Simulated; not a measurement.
The cell is an 8-atom cell of Ba2NF (I4_1/amd) from a materials database; cell and atoms were relaxed with r2SCAN. The symmetry is I4_1/amd (No. 141, tetragonal); a = 5.679 Å, c = 11.487 Å in the conventional setting, 23.16 Å³ an atom. Ba is surrounded by 3 N at 2.65–2.85 Å and 3 F at 2.85–3.10 Å; N is surrounded by 6 Ba at 2.65–2.85 Å; F is surrounded by 6 Ba at 2.85–3.10 Å.

```
CELL_PARAMETERS angstrom
-2.83955 2.83955 5.74367
2.83955 -2.83955 5.74367
2.83955 2.83955 -5.74367
ATOMIC_POSITIONS crystal
Ba 0.76951 0.76951 0.00000
Ba 0.23049 0.23049 0.00000
Ba 0.98049 0.48049 0.50000
Ba 0.51951 0.01951 0.50000
N 0.00000 0.00000 0.00000
N 0.75000 0.25000 0.50000
F 0.50000 0.50000 0.00000
F 0.25000 0.75000 0.50000
```

The questions ask for values computed with a plane-wave code on this geometry. Calculated for a static, non-magnetic cell.

Task: What gap does r2SCAN give, and where are the band edges?

Result: r2SCAN gives an indirect gap of 0.54 eV, from Γ–M (0.54 of the way from Γ) to Γ; the least direct gap is 0.61 eV at Γ.

Task: Estimate the gap with PBE+SOC on 6×6×6.

Result: PBE+SOC gives an indirect gap of 0.36 eV, from Γ–M (0.54 of the way from Γ) to Γ; the least direct gap is 0.40 eV at Γ. The gap differs by -0.18 eV from r2SCAN's.

Task: What does PBE0 give for the gap (4×4×4 mesh)?

Result: PBE0 gives an indirect gap of 1.84 eV, from Γ–M (0.54 of the way from Γ) to Γ; the least direct gap is 1.90 eV at Γ. The gap differs by +1.30 eV from r2SCAN's.

Only the levels marked +SOC include spin-orbit coupling.

Where an edge lies off the special points, it is a point of the mesh or the k point where a search put PBE's edge or least direct gap, reused for the other functionals, whose own edges may lie a little apart.

PBE's own run along the path (0.37 eV) came before the search for the edges and missed one, so it isn't listed.

Time and hardware: 6 timed runs behind this (inputs of 8 atoms) took 17 s to 9.1 min of wall time each (median 67 s), on 4 threads of Intel Xeon at 2.5 GHz (Skylake/Cascade Lake). Among them: PBE band structure, 17 s; r2SCAN single point, 24 s; PBE relaxation, 52 s; r2SCAN relaxation, 2.1 min; PBE0 single point, 9.1 min. Launch command: `dft run input.yaml --threads 4 --pin off --max-ram 5529MiB --backend cpu --events-out ev --progress --plain --runs-dir out`. This isn't a like-for-like benchmark. The hosts were shared with other jobs. The program was a development build.
